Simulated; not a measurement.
Crystal: CuNiAu.

```
CELL_PARAMETERS angstrom
2.74582 0.00000 0.00000
-1.37291 2.37795 0.00000
0.00000 0.00000 6.34098
ATOMIC_POSITIONS crystal
Au 0.33333 0.66667 0.99786
Cu 0.00000 0.00000 0.35092
Ni 0.66667 0.33333 0.65122
```

The cell comes from a database or a generator and needn't be the stable form of this composition.

Base run:

- Program: an electronic-structure code
- Functional: r2SCAN
- Potentials or basis: all-electron LAPW, scalar-relativistic
- Cutoff: 292 eV
- Density cutoff: 1167 eV
- Basis error allowed: 0.002 eV/atom
- k mesh: 11 × 11 × 4
- Occupations: fermi-dirac, width 0.05 eV
- Spin: collinear spin, ferromagnetic start
- Starting moments: [0.0, 0.6, 1.0] μB

Its results: pressure -2.9 GPa; net moment 0.64 μB per cell; largest force 0.048 eV/Å.

**Question.** The run is repeated on the same cell with these changes: functional from r2SCAN to PBE. What comes out?

**Answer.** Pressure 1.1 GPa; net moment 0.00 μB per cell; largest force 0.032 eV/Å.

Not every run made on this cell is shown here.

Wall time of the runs with 3 atoms in the input: PBE band structure, 21 s; r2SCAN band structure, 36 s. They ran on 4 threads of AMD EPYC 9R45 (Zen 5). Each time covers all that its run computed. The hosts were shared, and the program was a development build.
